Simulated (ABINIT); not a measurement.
Runs of ABINIT 10.8.3 (patched build) on HgS. The structure is cubic, space group Fm-3m (No. 225). The conventional cell has a = 5.582 Å, b = 5.582 Å, c = 5.582 Å, α = 90.00°, β = 90.00°, γ = 90.00°. Around Hg (site symmetry m-3m) lie 6 S at 2.79 Å. S (site symmetry m-3m) has 6 Hg at 2.79 Å as nearest neighbours. Measurements of this composition are mostly on another form, of space group No. 152.

| task | level | potentials or basis | spin | k mesh | cutoff (eV) | fine-grid cutoff | dispersion computed by | mesh quality | gap on the mesh (eV) | pressure (GPa) | V0 of scaled cells (Å³/atom) | B0 (GPa) |
| --- | --- | --- | --- | --- | --- | --- | --- | --- | --- | --- | --- | --- |
| equation of state | BLYP+D3 | JTH PAW PBE v2.0 | off | 8 × 8 × 8 | 544 | 1088.46 eV | - | not flagged | - | - | 21.81 | 74 |
| band structure | AM05 | JTH PAW PBE v2.0 | off | 8 × 8 × 8 | 544 | 1088.46 eV | - | not flagged | none | (b) | - | - |
| band structure | WC | JTH PAW PBE v2.0 | SOC, no magnetisation | 8 × 8 × 8 | 544 | 1088.46 eV | - | not flagged | none | -5.1 | - | - |
| equation of state | RPBE | JTH PAW PBE v2.0 | off | 8 × 8 × 8 | 544 | 1088.46 eV | - | not flagged | - | - | (c) | 57 |
| equation of state | revPBE | JTH PAW PBE v2.0 | off | 8 × 8 × 8 | 544 | 1088.46 eV | - | not flagged | - | - | 22.21 | 59 |
| single point | r2SCAN | JTH PAW PBE v2.0 | off | 5 × 5 × 5 | 653 | 1251.72 eV | - | coarse | none | -2.0 | - | - |
| band structure | PBEsol | PseudoDojo NC SR PBEsol v0.4.1 standard | off | 8 × 8 × 8 | 898 | - | - | not flagged | none | (a) | - | - |
| band structure | RPBE | JTH PAW PBE v2.0 | off | 8 × 8 × 8 | 544 | 1088.46 eV | - | not flagged | none | 1.9 | - | - |

Alike in all rows: cell as given; smearing fermi-dirac 0.05 eV.

**Question.** Fill in the values left out.

**Answer.** (a) -5.0; (b) -4.3; (c) 22.47.

Caveats: some runs use coarse meshes; the PAW data sets were made with another functional, which shifts forces and pressure a little (some runs); pressures at fixed basis lie under the slope of the energies (some runs); spin-orbit coupling is left out, which moves the levels of the heavy elements (some runs).

A k mesh can miss the band edges, and rows without SOC leave out spin-orbit coupling on Hg.

A gap of «none» marks a metal or a gap under the smearing width.

The runs don't all hold the same shells in valence.

Runs at the PBE level aren't shown here.

Timing: 8 timed runs behind this (inputs of 2 atoms) took 62 s to 12 min of wall time each (median 2.4 min), on one thread of Arm Neoverse N1 or Arm Neoverse V1. Among them: r2SCAN single point, 62 s; RPBE band structure, 84 s; BLYP+D3 equation of state, 2.4 min; AM05 band structure, 2.4 min; RPBE equation of state, 3.5 min; WC band structure with spin-orbit coupling, 12 min. Launch command: `abinit run.abi > log 2>&1`. This isn't a like-for-like benchmark. The hosts were shared with other jobs.
